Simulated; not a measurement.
**TlF: a sweep of one setting**

```
CELL_PARAMETERS angstrom
-1.88550 1.88550 3.05750
1.88550 -1.88550 3.05750
1.88550 1.88550 -3.05750
ATOMIC_POSITIONS crystal
Tl 0.00000 0.00000 0.00000
F 0.50000 0.50000 0.00000
```

Atoms are numbered in the order listed.

The geometry is COD entry 1542071, unchecked; take it as a test cell.

No spin–orbit coupling, which matters for the heavy atoms here.

All numbers below come from DFT, PBE, PAW with the program's default frozen-core files, scalar-relativistic.

The runs use a Γ-centred 10×10×10 k mesh, Fermi–Dirac smearing of 0.02 eV, cutoff 420 eV, no spin polarisation. One setting is then changed at a time.

```
         k mesh  free energy less the base's (meV/atom)  P (GPa)  gap on the mesh (eV)  Vzz Tl1 (10²¹ V/m²)
10×10×10 (base)                                     0.0     3.42                 1.970                14.87
          3×3×3                                   -14.1     3.12                 4.196                15.16
          5×5×5                                    -0.5     3.41                 2.947                14.89
          8×8×8                                     0.0     3.42                 1.970                14.87
       14×14×14                                     0.0     3.42                 1.970                14.87
```

Time and hardware: 5 timed runs behind this (inputs of 2 atoms) took 2.7 to 13 s of wall time each (median 3.9 s), on one thread of Arm Neoverse V1 or Intel Xeon 6975P-C (Granite Rapids). Launch command: `dft run input.yaml --threads 1 --pin off --max-ram 2048MiB --backend cpu --events-out ev --progress --plain --runs-dir out`. The hosts were shared with other jobs. The program was a development build.
